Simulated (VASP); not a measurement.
Here is a VASP 6.6.1 calculation.

Contents of INCAR:

```
SYSTEM = LiCl
  PREC = Accurate
  ENCUT = 520
  EDIFF = 1E-6
  ISMEAR = 0
  SIGMA = 0.1
  LREAL = .False.
  LASPH = .True.
  NELM = 100
  ALGO = Fast
  ISIF = 2
  LWAVE = .False.
  LCHARG = .False.
  GGA = PE
  ISYM = 0
  NBANDS = 12
```

KPOINTS

```
Automatic mesh
0
Gamma
  9 9 14
  0 0 0
```

File POSCAR:

```
LiCl
1.0
    3.7393999232      0.0000000000      0.0000001506
    0.0000000000      3.7393999232      0.0000001506
    1.8697000621      1.8697000621      2.5203235576
Li Cl
1 1
Direct
    0.0000000000      0.0000000000      0.0000000000
    0.5000000000      0.5000000000      0.0000000000
```

Potentials or basis: VASP PAW PBE potentials, release 64 (Li_sv, Cl).

Command:

```sh
$ cat potpaw_PBE.64/Li_sv/POTCAR potpaw_PBE.64/Cl/POTCAR > POTCAR
$ mpirun -np 1 vasp_std > vasp.out
```

Problem. Estimate the band gap on the k mesh.

Solution. 6.06 eV, direct.

Caveat: an odd mesh through Γ misses points on the zone boundary, where band edges often lie.

Cost: the PBE single point behind this (2 atoms in its input) took 5.9 min of wall time on one MPI rank of AMD EPYC 7R43 (Zen 3). The host was shared, so the time is rough.
